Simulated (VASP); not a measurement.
Crystal: PtS.

```
Pt S
1.0
     3.49446    0.00000    0.00000
     0.00000    3.49446    0.00000
     0.00000    0.00000    6.11629
Pt S
2 2
Direct
  0.00000 0.50000 0.00000
  0.50000 0.00000 0.50000
  0.00000 0.00000 0.25000
  0.00000 0.00000 0.75000
```

The cell comes from a database or a generator and needn't be the stable form of this composition.

Base run:

| Quantity | Value |
| --- | --- |
| Program | VASP 6.6.1 |
| Functional | r2SCAN |
| Potentials or basis | VASP PAW PBE potentials, release 64 (Pt, S) |
| Cutoff | 520 eV |
| k mesh | 8 × 8 × 6 |
| Occupations | gaussian, width 0.02 eV |
| Spin | no spin polarisation |

Its results: band gap on the k mesh 0.69 eV, direct; pressure -0.1 GPa.

Problem. The run is repeated on the same cell with these changes: functional from r2SCAN to LDA; potentials or basis from VASP PAW PBE potentials, release 64 (Pt, S) to VASP PAW LDA potentials, release 64 (Pt, S). What comes out?

Solution. Band gap on the k mesh 0.31 eV, direct; pressure -5.8 GPa.

Caveats: spin-orbit coupling is left out, which moves the levels of the heavy elements; the PAW data sets were made with another functional, which shifts forces and pressure a little (some runs).

Wall times with 4 atoms in the input: LDA band structure, 59 s; r2SCAN band structure, 4.6 min. They ran on one MPI rank of Intel Xeon 6975P-C (Granite Rapids). Launch command: `mpirun -np 1 vasp_std > vasp.out`. This isn't a like-for-like benchmark. The hosts were shared, so the times are rough.
